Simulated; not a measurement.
MgTe:

```xyz
4
Lattice="4.5200 0.0000 0.0000 -2.2600 3.9144 0.0000 0.0000 0.0000 7.3300" Properties=species:S:1:pos:R:3 pbc="T T T"
Te    2.2600    1.3048    6.4870
Te    0.0000    2.6096    2.8220
Mg    2.2600    1.3048    3.6650
Mg    0.0000    2.6096    0.0000
```

```yaml
Program: an electronic-structure code
Task: relaxation of cell and atoms
Functional: LDA
Potentials_or_basis: built-in PAW
Cutoff: "420 eV (not typed: the program's choice for these potentials)"
k_mesh: 7 × 7 × 4
Occupations: fermi-dirac, width 0.05 eV
Spin: no spin polarisation
```

At the start: volume 32.42 Å³/atom.

Q: How do energy, volume and symmetry change on relaxing?

A: It ends after 5 steps and the volume is 32.30 Å³/atom (-0.4 %); space group P6_3mc (No. 186, to 0.05 Å).

The path:
```
step  energy change (eV)  largest force (eV/Å)  volume (Å³)
   1              0.0000                0.2194       129.69
   2             -0.0080                0.1514       128.65
   3             -0.0133                0.0163       129.35
   4             -0.0134                0.0002       129.20
   5             -0.0134                0.0002       129.20
```

Final structure:
```
Te Mg
1.0
     4.50929    0.00000    0.00000
    -2.25464    3.90516    0.00000
     0.00000    0.00000    7.33714
Te Mg
2 2
Direct
  0.66667 0.33333 0.88074
  0.33333 0.66667 0.38074
  0.66667 0.33333 0.50426
  0.33333 0.66667 0.00426
```

Caveat: the plane-wave basis is chosen anew once the cell has moved, so the energies of steps on either side of that aren't comparable; the PAW data sets come from PBE, with cores solved anew for the run's functional, which leaves a small shift of forces and pressure.

A run of the LDA cell relaxation behind this (4 atoms in its input) took 25 s of wall time on one thread of Intel Xeon at 2.3 GHz, with a peak memory of 0.4 GiB. Launch command: `dft run input.yaml --threads 1 --pin off --max-ram 3584MiB --backend cpu --events-out ev --progress --plain --runs-dir out`. The host was shared with other jobs. The program was a development build.
